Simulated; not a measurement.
Crystal: MnAs.

```xyz
4
Lattice="3.7100 0.0000 0.0000 -1.8550 3.2130 0.0000 0.0000 0.0000 5.6910" Properties=species:S:1:pos:R:3 pbc="T T T"
As    1.8550    1.0710    4.2683
As    0.0000    2.1420    1.4227
Mn    0.0000    0.0000    2.8455
Mn    0.0000    0.0000    0.0000
```

- Program: an electronic-structure code
- Task: relaxation of cell and atoms
- Functional: LDA
- Potentials or basis: built-in PAW
- Cutoff: 420 eV (not typed: the program's choice for these potentials)
- k mesh: 8 × 8 × 5
- Occupations: fermi-dirac, width 0.05 eV
- Spin: collinear spin, ferromagnetic start
- Starting moments: [0.0, 0.0, 4.0, 4.0] μB

At the start: volume 16.96 Å³/atom.

Problem. How do energy, volume and symmetry change on relaxing?

Solution. It ends after 7 steps and the volume is 13.94 Å³/atom (-17.8 %); space group P6_3/mmc (No. 194, to 0.05 Å); moment 3.96 μB per cell.

The path:
| step | energy change (eV) | largest force (eV/Å) | volume (Å³) |
| --- | --- | --- | --- |
| 1 | 0.0000 | 0.0000 | 67.84 |
| 2 | -0.5425 | 0.0000 | 60.55 |
| 3 | -0.6261 | 0.0000 | 53.04 |
| 4 | -0.6843 | 0.0000 | 56.24 |
| 5 | -0.6864 | 0.0000 | 55.72 |
| 6 | -0.6864 | 0.0000 | 55.77 |
| 7 | -0.6841 | 0.0000 | 55.77 |

Final structure:
```
As Mn
1.0
     3.50493    0.00000    0.00000
    -1.75247    3.03536    0.00000
     0.00000    0.00000    5.24188
As Mn
2 2
Direct
  0.66667 0.33333 0.75000
  0.33333 0.66667 0.25000
  0.00000 0.00000 0.50000
  0.00000 0.00000 0.00000
```

Caveat: the volume moved by over 15 %; the plane-wave basis is chosen anew once the cell has moved, so the energies of steps on either side of that aren't comparable; the volume moved by -18 % from the deposited cell, more than functionals usually miss; only a ferromagnetic start was run, and an antiferromagnetic order may lie lower in energy; the PAW data sets come from PBE, with cores solved anew for the run's functional, which leaves a small shift of forces and pressure.

Time and hardware: the LDA cell relaxation behind this (4 atoms in its input) took 20 s of wall time on 2 threads of Intel Xeon 6975P-C (Granite Rapids), with a peak memory of 0.5 GiB. Command: `dft run input.yaml --threads 2 --pin off --max-ram 5632MiB --backend cpu --events-out ev --progress --plain --runs-dir out`. The host was shared, so the time is rough. The program was a development build.
